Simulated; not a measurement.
Crystal: In.

```
In
1.0
    -1.88253    1.88253    1.88253
     1.88253   -1.88253    1.88253
     1.88253    1.88253   -1.88253
In
1
Direct
  0.00000 0.00000 0.00000
```

This isn't the form of In at room conditions, which is tetragonal.

Base run:

| Property | Result |
| --- | --- |
| Program | unnamed code |
| Functional | r2SCAN |
| Potentials or basis | all-electron LAPW, scalar-relativistic |
| Cutoff | 178 eV |
| Density cutoff | 710 eV |
| Basis error allowed | 0.001 eV/atom |
| k mesh | 10 × 10 × 10 |
| Occupations | fermi-dirac, width 0.05 eV |
| Spin | no spin polarisation |

Its results: pressure -0.2 GPa.

The run is repeated on the same cell with these changes: functional from r2SCAN to LDA. What comes out?

Pressure -2.8 GPa.

Not every run made on this cell is shown here.

Wall-clock times: LDA band structure, 4.7 s; r2SCAN band structure, 6.6 s. They ran on one thread of Arm Neoverse V1. The times give a sense of scale, and aren't a controlled comparison. The hosts were shared, so the times are rough. The program was a development build.
